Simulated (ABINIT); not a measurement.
Runs of ABINIT 10.8.3 (patched build) on TiSi. Symmetry: Amm2, No. 38, orthorhombic system. Conventional cell: a = 3.799 Å, b = 3.613 Å, c = 4.279 Å, α = 90.00°, β = 90.00°, γ = 90.00°. Ti (site symmetry mm2) has 8 Si at 2.62 to 2.90 Å and 4 Ti at 2.80 Å as nearest neighbours. Si (site symmetry mm2) has 8 Ti at 2.62 to 2.90 Å and 4 Si at 2.80 Å as nearest neighbours. The cell comes from a database or a generator and needn't be the stable form of this composition.

```csv
task,level,potentials or basis,cell,cell freedom (optcell),cutoff smearing ecutsm (Ha),optimiser (ionmov),force stop (Ha/bohr),gap on the mesh (eV),pressure (GPa),relaxed volume (Å³/atom),largest force (eV/Å)
single point,PBE,JTH PAW PBE v2.0,as given,-,-,-,-,none,0.1,-,0.04
relaxation of cell and atoms,LDA,JTH PAW LDA v2.0,relaxed,2,0.5,2,0.0001,none,0.0,13.79,-
single point,PBE,JTH PAW PBE v2.0,"atoms moved at random, drawn with an rms of 0.05 Å",-,-,-,-,none,0.1,-,0.07
relaxation of cell and atoms,PBEsol,JTH PAW PBE v2.0,relaxed,2,0.5,2,0.0001,none,0.0,(a),-
```

Alike in all rows: no spin polarisation; k mesh 7 × 10 × 10; cutoff (eV) 408; smearing fermi-dirac 0.05 eV.

Q: Fill in the values left out.

A: (a) 14.17.

Caveats: the PAW data sets were made with another functional, which shifts forces and pressure a little (some runs).

A gap of «none» marks a metal or a gap under the smearing width.

Wall-clock times with 2 atoms in the input: PBE single point (2 runs), 57 s to 2.7 min each; LDA cell relaxation, 4.7 min; PBEsol cell relaxation, 5.8 min. They ran on one thread of Arm Neoverse V2. Launch command: `abinit run.abi > log 2>&1`. Each time covers all that its run computed. The hosts were shared with other jobs.
